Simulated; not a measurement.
The system is AlFe.

```xyz
2
Lattice="2.9100 0.0000 0.0000 0.0000 2.9100 0.0000 0.0000 0.0000 2.9100" Properties=species:S:1:pos:R:3 pbc="T T T"
Fe    1.4550    1.4550    1.4550
Al    0.0000    0.0000    0.0000
```

Base run:

| Property | Result |
| --- | --- |
| Program | unnamed code |
| Functional | PBE |
| Potentials or basis | built-in PAW |
| Cutoff | 420 eV (not typed: the program's choice for these potentials) |
| k mesh | 8 × 8 × 8 |
| Occupations | fermi-dirac, width 0.05 eV |
| Spin | collinear spin, ferromagnetic start |
| Starting moments | [6.0, 0.0] μB |
| Fixed moment | 6 μB |

Its results: pressure 80.6 GPa; site moments Fe +4.23; Al +0.58 μB.

Problem. The run is repeated on the same cell with these changes: fixed moment from 6 μB to 3.8 μB; moments at the start from [6.0, 0.0] to [3.8, 0.0]. What comes out?

Solution. Pressure 32.4 GPa; site moments Fe +3.24; Al +0.16 μB.

Caveats: the pressure on the cell as given is tens of GPa; the total moment is fixed, so each spin has its own Fermi level; the thresholds are loose for stress.

Timing: of two timed runs behind this (PBE single point; inputs of 2 atoms), the shorter took 1.4 s of wall time and the longer 1.6 s, on 2 threads of Arm Neoverse V2. The hosts were shared with other jobs. The program was a development build.
